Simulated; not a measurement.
# ZrO2: Coordination and O-17 quadrupole coupling

Cell: a computed structure from the Materials Project (it need not be an observed phase).

Space group Pbca (No. 61); a = 5.5540, b = 9.9822, c = 5.7836 Å.

| site | Wyckoff | site symmetry | x | y | z |
| --- | --- | --- | --- | --- | --- |
| Zr | 8c | 1 | 0.1485 | 0.1298 | 0.9066 |
| O9 | 8c | 1 | 0.8289 | 0.0152 | 0.8460 |
| O11 | 8c | 1 | 0.4765 | 0.2318 | 0.8765 |

One atom of each set is listed.

The numbers come from a DFT calculation (PBE, plane waves and PAW (field gradients read without the response of the frozen cores, which leaves them typically 4 to 6 % off), scalar-relativistic, 420 eV cutoff, Γ-centred 5×3×4 k-points, Fermi–Dirac smearing 0.02 eV).

Q(O-17) = -25.58 mb.

**Question.** Order the O environments from the weakest to the strongest quadrupole coupling.
A. O9: 3 Zr at 2.04–2.14 Å
B. O11: 3 Zr at 2.09–2.15 Å

**Answer.** A (0.525 MHz, η = 0.84), B (0.890 MHz, η = 0.65).

Like point charges on the first shell alone (each adding as 1/d³) would put O9 above O11: the covalent part of each bond and the atoms beyond the first shell count as well.

Without spin–orbit coupling (the program notes it for Zr) the gradients can shift by some per cent, and by up to a factor of two, as the program warns.

Cost: the run behind this (24 atoms in its input) took 56 s (wall time) on one thread of Intel Xeon Platinum 8259CL (Skylake/Cascade Lake), with a peak memory of 0.94 GiB. Command: `dft run input.yaml --threads 1 --pin off --max-ram 3072MiB --backend cpu --events-out ev --progress --plain --runs-dir out`. The host was shared, so the time is rough. The program was a development build.
